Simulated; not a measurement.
KPH₂O₄: O-17 NMR of the central transition

Cell: a computed structure from the Materials Project (it need not be an observed phase).

```cif
data_KPH2O4
_symmetry_space_group_name_H-M 'Fdd2'
_symmetry_Int_Tables_number 43
_cell_length_a 10.4796
_cell_length_b 10.5057
_cell_length_c 6.8829
_cell_angle_alpha 90.000
_cell_angle_beta 90.000
_cell_angle_gamma 90.000
loop_
_atom_site_label
_atom_site_type_symbol
_atom_site_symmetry_multiplicity
_atom_site_Wyckoff_symbol
_atom_site_fract_x
_atom_site_fract_y
_atom_site_fract_z
K K 8 a 0.5000 0.5000 0.7517
H H 16 b 0.5642 0.7859 0.6204
P P 8 a 0.5000 0.5000 0.2345
O9 O 16 b 0.2840 0.6334 0.8677
O13 O 16 b 0.3651 0.2838 0.6222
```

One atom of each set is listed; the run and its k-mesh use a cell of 16 atoms with edges of 6.28, 6.27, 7.42 Å.

Method: Kohn–Sham DFT, r2SCAN, plane waves and PAW, scalar-relativistic, 500 eV cutoff, Γ-centred 4×4×4 k-points, Fermi–Dirac smearing 0.02 eV.

O-17 has I = 5/2 and Q = -25.58 mb (Pyykkö 2018); at 18.8 T its Larmor frequency is ν₀ = 108.6 MHz. Only the quadrupole interaction is simulated: positions count from each site's isotropic chemical shift, and J coupling is left out, as are shift anisotropy and dipolar coupling, which fast spinning averages.

Task: Give C_Q, η, the quadrupolar product P_Q = |C_Q|(1 + η²/3)^½, the second-order isotropic shift and the breadth of the pattern (fast magic-angle spinning) for each O site.

Result: 

```
site                                                        first shell  C_Q (MHz)     η  P_Q (MHz)  δ_QIS (ppm)  breadth (kHz)
  O9              1 P at 1.51 Å; also 1 H at 1.45 Å, 2 K at 2.78–2.82 Å      -4.94  0.32       5.02        -12.8           3.21
 O13  1 H at 1.04 Å, 1 P at 1.57 Å, angle 112°; also 2 K at 2.82–2.90 Å      -6.46  0.77       7.07        -25.4           6.29
```

δ_QIS = −(ν_Q²/30ν₀²)[I(I+1) − 3/4](1 + η²/3) × 10⁶ ppm with ν_Q = 3|C_Q|/[2I(2I−1)]; it falls as 1/B₀² in ppm, and the breadth as 1/B₀ in kHz.

At O9 V_zz points along its bond to P (within 8°).

The largest force is 0.3 eV/Å, so the atoms aren't at the calculated equilibrium and relaxing them would move these values.

The run behind this (16 atoms in its input) took 73 s of wall time on one thread of Intel Xeon Platinum 8259CL (Skylake/Cascade Lake), with a peak memory of 1.1 GiB. Launch command: `dft run input.yaml --threads 1 --pin off --max-ram 2560MiB --backend cpu --events-out ev --progress --plain --runs-dir out`. The host was shared with other jobs. The program was a development build.
